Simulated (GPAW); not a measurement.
Here is a GPAW 26.7.0 calculation.

File run.py:

```python
from ase import Atoms
from ase.dft.bandgap import bandgap
from ase.io import write
from gpaw import GPAW, PW

atoms = Atoms(['S', 'S', 'S', 'S', 'Si', 'Si'],
              cell=[[-2.7796146958, 2.7796146958, 4.3369798791],
                    [2.7796146958, -2.7796146958, 4.3369798791],
                    [2.7796146958, 2.7796146958, -4.3369798791]],
              scaled_positions=[[0.65798887, 0.625, 0.53298887],
                                [0.375, 0.90798887, 0.03298887],
                                [0.875, 0.34201113, 0.96701113],
                                [0.09201113, 0.125, 0.46701113],
                                [0.0, 0.0, 0.0],
                                [0.75, 0.25, 0.5]],
              pbc=True)

calc = GPAW(mode=PW(600),
            xc='TB09',
            kpts={'size': (6, 6, 6), 'gamma': True},
            occupations={'name': 'fermi-dirac', 'width': 0.05},
            nbands=30,
            convergence={'density': 1e-05, 'energy': 1e-05},
            eigensolver='cg',
            maxiter=150,
            txt='gpaw.txt')
atoms.calc = calc
energy = atoms.get_potential_energy()
calc.write('gs.gpw')
write('result.traj', atoms)
print('Fermi level:', round(calc.get_fermi_level(), 4), 'eV')
print(f'Gap: {bandgap(calc)[0]:.4f} eV, direct: {bandgap(calc, direct=True)[0]:.4f} eV')
```

Potentials or basis: GPAW PAW data sets for LDA (gpaw-data 1.2.1), pw.

Command:

```sh
$ OMP_NUM_THREADS=1 python run.py
```

**Question.** Predict the band gap on the k mesh.

**Answer.** 4.07 eV, indirect (least direct gap 4.24 eV).

Caveat: a model potential gives levels but no total energy. A k mesh can miss the band edges.

Run time: a run of the TB-mBJ single point behind this (6 atoms in its input) took 14 min on one thread of AMD EPYC 7R43 (Zen 3). The host was shared with other jobs, which can slow a run.
